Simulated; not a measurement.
Crystal: NaNiO2.

```
CELL_PARAMETERS angstrom
2.66500 -1.43000 0.00000
2.66500 1.43000 0.00000
-1.95766 0.00000 5.23600
ATOMIC_POSITIONS crystal
Ni 0.00000 0.00000 0.00000
Na 0.50000 0.50000 0.50000
O 0.72200 0.72200 0.20500
O 0.27800 0.27800 0.79500
```

| Quantity | Value |
| --- | --- |
| Program | unnamed code |
| Task | single point |
| Functional | PBE |
| Potentials or basis | built-in PAW |
| Cutoff | 420 eV (not typed: the program's choice for these potentials) |
| k mesh | 11 × 11 × 5 |
| Occupations | fermi-dirac, width 0.05 eV |
| Spin | collinear spin, ferromagnetic start |
| Starting moments | [1.0, 0.0, 0.0, 0.0] μB |

On this cell: pressure -0.3 GPa; largest force 0.930 eV/Å; net moment 1.00 μB per cell; site moments Ni +0.74; Na +0.00; O +0.11 μB; band gap on the k mesh none (metal or under the smearing width).

The same run follows on a disturbed copy (atoms moved at random, drawn with an rms of 0.05 Å):

```
Ni Na O
1.0
     2.66500   -1.43000    0.00000
     2.66500    1.43000    0.00000
    -1.95766    0.00000    5.23600
Ni Na O
1 1 2
Direct
  0.99686 0.00107 0.00161
  0.50137 0.49662 0.49608
  0.73771 0.69765 0.20227
  0.28033 0.29440 0.79921
```

Q: What does the disturbed cell give?

A: The energy (extrapolated to zero smearing) moves by -4.2 meV/atom; pressure 1.4 GPa; largest force 0.753 eV/Å; net moment 1.00 μB per cell; site moments Ni +0.72; Na +0.00; O +0.11 μB; band gap on the k mesh none (metal or under the smearing width).

Forces on the atoms (eV/Å):
```
Ni   0.151 -0.419 -0.107
Na   0.033 -0.044  0.170
O   -0.148  0.527 -0.517
O   -0.036 -0.064  0.454
```

Stress tensor (GPa, compression positive):
```
 3.43  0.01 -0.56
 0.01  0.87  1.25
-0.56  1.25 -0.20
```

Caveats: a cell with one magnetic atom can't hold antiferromagnetic order, which such compounds often take; semilocal functionals often make such compounds metallic where correlation or magnetic order opens a gap, which also shifts bond lengths.

Timing: of two timed runs behind this (PBE single point; inputs of 4 atoms), the shorter needed 43 s of wall time and the longer 2.2 min, on one thread of Intel Xeon at 2.3 GHz. Launch command: `dft run input.yaml --threads 1 --pin off --max-ram 3584MiB --backend cpu --events-out ev --progress --plain --runs-dir out`. The hosts were shared with other jobs. The program was a development build.
